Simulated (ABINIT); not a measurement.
Input of an ABINIT 10.8.3 (patched build) run:

The input run.abi:

```
# Pseudopotentials
pp_dirpath "./"
pseudos "Ni.upf, Ti.upf"

# Structure
acell 5.5494442684 5.5494442684 5.5494442684
rprim
     1.0000000000     0.0000000000     0.0000000000
     0.0000000000     1.0000000000     0.0000000000
     0.0000000000     0.0000000000     1.0000000000
ntypat 2
znucl 28 22
natom 2
typat 1 2
xred
     0.0000000000     0.0000000000     0.0000000000
     0.5000000000     0.5000000000     0.5000000000
chkprim 0
chksymtnons 0
tolsym 1.0e-6

# Plane-wave basis
ecut 49.0

# k points
kptopt 1
ngkpt 7 7 7
nshiftk 1
shiftk 0.0 0.0 0.0

# Exchange and correlation
ixc 7

# Bands and occupations
nband 20
occopt 3
tsmear 0.05 eV

# Spin
nsppol 2
spinat
     0.0000000000     0.0000000000     1.0000000000
     0.0000000000     0.0000000000     1.0000000000

# SCF cycle
nstep 100
tolvrs 1.0e-10

# Output
iomode 3
prtwf 0
prtden 0
prteig 0
prtebands 0
```

Potentials or basis: PseudoDojo NC SR LDA v0.4.1 standard.

Launch:

```console
$ mpirun --bind-to none -np 4 abinit run.abi > log 2>&1
```

Q: What does it give for the pressure?

A: 0.0 GPa.

Q: Estimate the net moment.

A: 0.00 μB per cell.

Q: Predict the band gap on the k mesh.

A: None (metal or under the smearing width).

Caveat: small starting moments can end in a higher magnetic state in this program.

Cost: the LDA single point behind this (2 atoms in its input) took 22 s of wall time on 4 MPI ranks of Intel Xeon 6975P-C (Granite Rapids). The host was shared, so the time is rough.
